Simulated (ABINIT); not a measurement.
ZrS2 in ABINIT: convergence with k mesh

The system is ZrS2.

```xyz
3
Lattice="3.6914 0.0000 0.0000 -1.8457 3.1968 0.0000 0.0000 0.0000 6.0411" Properties=species:S:1:pos:R:3 pbc="T T T"
Zr    0.0059    0.0047    0.0039
S    -0.0257    2.1361    1.4717
S     1.8419    1.1081    4.5613
```

The cell is a database's computed one.

The cell isn't the ideal one: atoms moved at random, drawn with an rms of 0.05 Å.

```yaml
Program: ABINIT 10.8.3 (patched build)
Task: single point
Functional: r2SCAN
Potentials_or_basis: JTH PAW PBE v2.0
Cutoff: 653 eV
k_mesh: 1 × 1 × 1
Occupations: gaussian, width 0.1 eV
Spin: no spin polarisation
```

These are the settings of the first run; the series varies k mesh, with any setting tied to it.

Hardware: 1 thread of Intel(R) Xeon(R) Platinum 8259CL CPU @ 2.50GHz (Skylake/Cascade Lake) (shared host).

Question: The values tried are 1 × 1 × 1, 2 × 2 × 1, 3 × 3 × 2, 4 × 4 × 2, 5 × 5 × 2, 6 × 6 × 3, loosest first. From which on does the pressure stay within 0.1 GPa of the tightest run that finished?

Answer: From 5 × 5 × 2 on.

```
   k mesh  energy less the tightest run, at zero smearing (meV/atom)  pressure (GPa)  largest force (eV/Å)  gap on the mesh (eV)  SCF cycles  CPU time (s)  peak memory (GiB)
1 × 1 × 1                                                    2324.56           14.18                 4.986                 1.464          11            44               0.16
2 × 2 × 1                                                     233.72           -0.45                 0.951                 1.183          11            64               0.17
3 × 3 × 2                                                      46.45           -1.43                 0.649                 1.428          10           110               0.18
4 × 4 × 2                                                      17.87           -1.70                 0.577                 1.212          10           170               0.19
5 × 5 × 2                                                       5.59           -1.86                 0.572                 1.325          10           210                0.2
6 × 6 × 3                                                       0.00           -1.96                 0.563                 1.289          10           410               0.24
```

Not settled before the last step: the energy (to 1 meV/atom), the largest force (to 0.005 eV/Å), the gap on the mesh (to 0.01 eV). Meshes of other sizes hit other points, so gaps and Fermi surfaces needn't settle smoothly. The tightest run that finished is the yardstick and may itself not be fully converged.

Caveat, for the tightest run too: the PAW data sets were made with another functional, which shifts forces and pressure a little; an odd mesh through Γ misses points on the zone boundary, where band edges often lie.
